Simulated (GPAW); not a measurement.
Runs of GPAW 26.7.0 on SiC. The structure is hexagonal, space group P6_3mc (No. 186). Conventional cell: a = 3.076 Å, b = 3.076 Å, c = 10.071 Å, α = 90.00°, β = 90.00°, γ = 120.00°. Around Si (site symmetry 3m) lie 4 C at 1.88 to 1.89 Å. Si (site symmetry 3m) is surrounded by 4 C at 1.88 to 1.89 Å. C (site symmetry 3m) is surrounded by 4 Si at 1.88 to 1.89 Å. C (site symmetry 3m) is surrounded by 4 Si at 1.88 to 1.89 Å. The cell is a database's computed one.

| task | level | potentials or basis | cell | k mesh | cutoff (eV) | smearing | maxiter | optimizer | fmax | max steps | older calculator (legacy_gpaw) | other keys | gap on the mesh (eV) | pressure (GPa) | largest force (eV/Å) |
| --- | --- | --- | --- | --- | --- | --- | --- | --- | --- | --- | --- | --- | --- | --- | --- |
| relaxation of cell and atoms | rSCAN+D3(BJ) | GPAW PAW data sets (gpaw-data 1.2.1), pw | relaxed | 6 × 6 × 2 | 800 | fermi-dirac 0.05 eV | 150 | BFGS | 0.02 eV/Å | 60 | - | - | 2.63 | 0.0 | 0.01 |
| single point | PBE | GPAW PAW data sets (gpaw-data 1.2.1), pw | as given | 6 × 6 × 2 | 700 | fermi-dirac 0.05 eV | 100 | - | - | - | - | several, not listed | 2.22 | 5.3 | - |
| single point | PBE | GPAW PAW data sets (gpaw-data 1.2.1), pw | as given | 6 × 6 × 2 | 900 | fermi-dirac 0.05 eV | 60 | - | - | - | - | several, not listed | 2.22 | 5.2 | - |
| band structure | BEEF-vdW | GPAW PAW data sets (gpaw-data 1.2.1), pw | as given | 6 × 6 × 2 | 800 | fermi-dirac 0.05 eV | 150 | - | - | - | - | - | 2.42 | - | - |
| band structure | RPBE | the program's PAW data sets (release 1.2.1) made for this functional, pw | as given | 6 × 6 × 2 | 800 | fermi-dirac 0.05 eV | 150 | - | - | - | - | - | (b) | (a) | 0.01 |
| phonons | PBE+D3M(BJ) | GPAW PAW data sets (gpaw-data 1.2.1), pw | relaxed | 5 × 5 × 2 | 800 | fermi-dirac 0.15 eV | 80 | - | - | - | - | several, not listed | 2.57 | 0.0 | - |
| band structure | revTPSS | GPAW PAW data sets (gpaw-data 1.2.1), pw | as given | 6 × 6 × 2 | 800 | fermi-dirac 0.05 eV | 150 | - | - | - | - | - | (c) | 2.2 | - |

Alike in all rows: no spin polarisation; the mesh is coarse, so values aren't converged.

Question: Estimate the missing entries.

Answer: (a) 8.5; (b) 2.23; (c) 2.10.

Caveats: some runs use coarse meshes; the PAW data sets were made with another functional, which shifts forces and pressure a little (some runs); the real-space grid changes only in steps as the cell moves (some runs); the cutoff is short for stress and forces, so pressures can be off by a GPa or more (some runs); the LO-TO splitting is left out (some runs); an odd mesh through Γ misses points on the zone boundary, where band edges often lie (some runs).

Cost: 7 timed runs behind this needed 34 s to 12 min of wall time each (median 4.3 min), on one thread of Arm Neoverse V1 or Arm Neoverse V2. Of these: PBE single point (2 runs), 34 to 43 s each; RPBE band structure, 2.7 min; BEEF-vdW band structure, 4.3 min; rSCAN+D3(BJ) cell relaxation, 7.9 min; revTPSS band structure, 11 min. This isn't a like-for-like benchmark. The hosts were shared with other jobs.
